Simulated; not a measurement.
Runs of the program on NbRu. The structure is cubic, space group Pm-3m (No. 221). Conventional cell: a = 3.184 Å, b = 3.184 Å, c = 3.184 Å, α = 90.00°, β = 90.00°, γ = 90.00°. Ru (site symmetry m-3m) is surrounded by 8 Nb at 2.76 Å. Around Nb (site symmetry m-3m) lie 8 Ru at 2.76 Å.

```tsv
task	level	U	cell	cutoff (eV)	smearing	hubbard projectors	double counting	gap on the mesh (eV)	pressure (GPa)	relaxed volume (Å³/atom)
density of states	PBEsol+U	Nb d U = 6.2 eV, Ru d U = 7 eV	as given	420	gaussian 0.05 eV	ortho-atomic (the default)	fll (the default)	none	(a)	-
relaxation of cell and atoms	PBEsol	-	relaxed	420	fermi-dirac 0.05 eV	-	-	none	0.0	15.48
relaxation of cell and atoms	PBEsol+D3(BJ)	-	relaxed	420	fermi-dirac 0.05 eV	-	-	none	0.0	15.05
relaxation of cell and atoms	BLYP+D3(BJ)	-	relaxed	420	fermi-dirac 0.05 eV	-	-	none	0.0	15.49
```

Alike in all rows: potentials or basis built-in PAW; no spin polarisation; k mesh 8 × 8 × 8.

Question: Fill in the values left out.

Answer: (a) -4.1.

Caveats: the PAW data sets come from PBE, with cores solved anew for the run's functional, which leaves a small shift of forces and pressure; the plane-wave basis is chosen anew once the cell has moved, so the energies of steps on either side of that aren't comparable (some runs); pairwise dispersion overbinds metals, which lowers pressure and volume (some runs); U without spin polarisation on a metal has little footing (some runs); the U is typed as a test and isn't derived for this compound (some runs); the density of states is complete only up to the lowest level of the last band computed (some runs); the potentials were made for another functional, which shifts forces and pressure (some runs).

A k mesh can miss the band edges, and the runs leave out spin-orbit coupling on Nb, Ru.

A gap of «none» marks a metal or a gap under the smearing width.

Not every run made on this cell is shown here.

Run times: 4 timed runs behind this (inputs of 2 atoms) took 1.4 to 5.2 s of wall time each, on 1 to 2 threads of various AMD EPYC, Arm Neoverse and Intel Xeon processors. For example: PBEsol cell relaxation, 1.4 s on 2 threads; BLYP+D3(BJ) cell relaxation, 4 s on 2 threads; PBEsol+D3(BJ) cell relaxation, 5.2 s on 2 threads. Launch command of the longest: `dft run input.yaml --threads 2 --pin off --max-ram 5632MiB --backend cpu --events-out ev --progress --plain --runs-dir out`. The times give a sense of scale, and aren't a controlled comparison. The hosts were shared, so the times are rough. The program was a development build.
